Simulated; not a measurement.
## TiAs under changes of volume

One of the cells (17.739 Å³/atom); the others are scaled copies at fixed shape and fractional positions:

```
CELL_PARAMETERS angstrom
3.65000 0.00000 0.00000
-1.82500 3.16099 0.00000
0.00000 0.00000 12.30000
ATOMIC_POSITIONS crystal
As 0.66667 0.33333 0.25000
As 0.33333 0.66667 0.75000
As 0.00000 0.00000 0.50000
As 0.00000 0.00000 0.00000
Ti 0.66667 0.33333 0.87500
Ti 0.33333 0.66667 0.37500
Ti 0.66667 0.33333 0.62500
Ti 0.33333 0.66667 0.12500
```

- Program: an electronic-structure code
- Functional: PBEsol
- Potentials or basis: built-in PAW
- Cutoff: 420 eV (not typed: the program's choice for these potentials)
- k mesh: 8 × 8 × 3
- Occupations: fermi-dirac, width 0.05 eV
- Spin: no spin polarisation

| volume (Å³/atom) | energy over the lowest point (meV/atom) | pressure (GPa) | largest force (eV/Å) |
| --- | --- | --- | --- |
| 16.675 | ? | ? | ? |
| 17.030 | 0.00 | -1.3 | 1.032 |
| 17.384 | 5.72 | -3.7 | 0.959 |
| 17.739 | 16.58 | -5.9 | 0.891 |
| 18.094 | 32.03 | -7.9 | 0.828 |
| 18.449 | 51.60 | -9.7 | 0.768 |
| 18.803 | 74.84 | -11.2 | 0.713 |

Q: What does the run at 16.675 Å³/atom give?

A: Energy over the lowest point 0.01 meV/atom; pressure 1.4 GPa; largest force 1.110 eV/Å.

Worked out: A Birch-Murnaghan fit of order 3 (a polynomial in V^(-2/3)) to the other rows has its minimum at 16.85 Å³/atom, just outside them, with B0 = V·E''(V) = 129 GPa and B' = 4.1 at fixed shape and positions, which overstates the stiffness. It gives -0.07 meV/atom at 16.675 Å³/atom, against the run's 0.01, and -dE/dV = 1.3 GPa, against 1.4.

Energies are extrapolated to zero smearing.

Caveats: the PAW data sets come from PBE, with cores solved anew for the run's functional, which leaves a small shift of forces and pressure; forces of over 1 eV/Å show positions far from the minimum, so gaps and moduli don't describe the material at rest (some runs).

Cost: 7 timed runs behind this (PBEsol single point; inputs of 8 atoms) took 1.4 to 2.1 s of wall time each (median 1.5 s), on 4 threads of Intel Xeon 6975P-C (Granite Rapids). Launch command: `dft run input.yaml --threads 4 --pin off --max-ram 11264MiB --backend cpu --events-out ev --progress --plain --runs-dir out`. The hosts were shared with other jobs. The program was a development build.
